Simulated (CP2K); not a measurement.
CoO:

```
CELL_PARAMETERS angstrom
3.16379 0.00000 0.00000
1.54099 2.76314 0.00000
1.54099 0.90503 2.61072
ATOMIC_POSITIONS crystal
Co 0.99898 0.99898 0.99898
O 0.75102 0.75102 0.75102
```

Measurements of this composition are mostly on another form, of space group No. 225.

Program: CP2K 2026.2. Alike in all runs: task atomic charges; potentials or basis POTENTIAL_UZH Co GTH-PBE-q17, O GTH-PBE-q6; TZVP-MOLOPT-PBE-GTH basis; spin collinear, ferromagnetic start; cell as given; k mesh 10 × 10 × 10; smearing fermi-dirac 0.05 eV. Hardware: 1 thread of Arm Neoverse V1 (shared host).

Problem. Order these runs on this cell by their wall time, lowest first.
A. level vdW-DF-cx; cutoff of the non-local correlation (Ry) 300
B. level RPBE
C. level TASK

Solution. A (240 s), B (490 s), C (1200 s).

Caveats: a cell with one magnetic atom can't hold antiferromagnetic order, which such compounds often take.

Runs at the PBE level aren't shown here.
